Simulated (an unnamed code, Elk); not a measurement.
Code against code: NbRu (Pm-3m)

```xyz
2
Lattice="3.1840 0.0000 0.0000 0.0000 3.1840 0.0000 0.0000 0.0000 3.1840" Properties=species:S:1:pos:R:3 pbc="T T T"
Nb    0.0000    0.0000    0.0000
Ru    1.5920    1.5920    1.5920
```

Cell and positions are as listed in the database, not relaxed. Both programs use LDA, scalar-relativistic bands, a 8×8×8 mesh for the density and a 16×16×16 mesh for the levels. Elk 11.2.3 with local patches: APW+lo, RKmax 7.5, extra and conduction local orbitals on the fine mesh. The unnamed code: LAPW with a basis error target of 1 meV/atom.

Problem. How do the interband spectra along x compare, as means of ε₂ over windows of 3 eV (independent particles; Gaussian lines of σ = 0.15 eV in the unnamed code, Lorentzian lines of half width 0.11 eV in Elk)?

Solution. 

| window (eV) | Elk | unnamed code | unnamed code/Elk |
| --- | --- | --- | --- |
| 3 to 6 | 16.77 | 17.05 | 1.02 |
| 6 to 9 | 3.05 | 2.83 | 0.93 |
| 9 to 12 | 1.95 | 1.89 | 0.97 |
| 12 to 15 | 2.21 | 2.21 | 1.00 |
| 15 to 18 | 2.26 | 2.32 | 1.03 |
| 18 to 21 | 1.24 | 1.22 | 0.98 |
| 21 to 24 | 0.78 | 0.77 | 0.99 |

Lorentzian tails move some weight between windows, most of all next to a gap or a strong peak.

Problem. And the Drude plasma energy along x?

Solution. Elk's sum at the mesh points (smearing 0.11 eV) gives 6.24 eV, the unnamed code's at the mesh points (smearing 0.027 eV) 6.42 eV, and a sum over the unnamed code's slopes with each state quadratic over its cell 6.31 eV. Sums at mesh points hang on mesh and smearing, so their spread is mostly sampling and not basis.

Limits of these numbers: cell far from its zero-pressure volume under this functional; large density of states at the Fermi level, a magnetic or distorted state may lie lower; these sums move with the mesh, by several per cent and more for small sheets.

Wall times with 2 atoms in the input: LDA band structure in the unnamed code, 2.3 min on one thread of Arm Neoverse V2. The hosts were shared with other jobs. The unnamed code was a development build.
